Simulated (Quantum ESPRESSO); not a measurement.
MnAu:

```
CELL_PARAMETERS angstrom
3.20776 0.00000 0.00000
0.00000 3.20776 0.00000
0.00000 0.00000 3.20776
ATOMIC_POSITIONS crystal
Au 0.00000 0.00000 0.00000
Mn 0.50000 0.50000 0.50000
```

The cell comes from a database or a generator and needn't be the stable form of this composition.

Base run:

| Quantity | Value |
| --- | --- |
| Program | Quantum ESPRESSO 7.5 |
| Functional | PBEsol |
| Potentials or basis | GBRV 1.5 PBEsol |
| Cutoff | 612 eV |
| Density cutoff | 4898 eV |
| k mesh | 8 × 8 × 8 |
| Occupations | fermi-dirac, width 0.05 eV |
| Spin | collinear spin, ferromagnetic start |
| Starting moments | [0.0, 4.0] μB |
| Hubbard terms | Au d U = 2 eV, Mn d U = 2 eV |

Its results: band gap on the k mesh none (metal or under the smearing width); pressure 1.0 GPa; net moment 4.45 μB per cell; site moments Au +0.06; Mn +4.25 μB.

**Question.** The run is repeated on the same cell with these changes: hubbard terms from Au d U = 2 eV, Mn d U = 2 eV to Au d U = 1 eV, Mn d U = 1 eV. What comes out?

**Answer.** Band gap on the k mesh none (metal or under the smearing width); pressure -2.4 GPa; net moment 4.28 μB per cell; site moments Au +0.07; Mn +4.10 μB.

Caveats: the U is typed as a test and isn't derived for this compound.

Of two timed runs behind this (PBEsol+U single point; inputs of 2 atoms), the shorter took 11 s of wall time and the longer 15 s, on 2 MPI ranks of AMD EPYC 9R45 (Zen 5). The hosts were shared, so the times are rough.
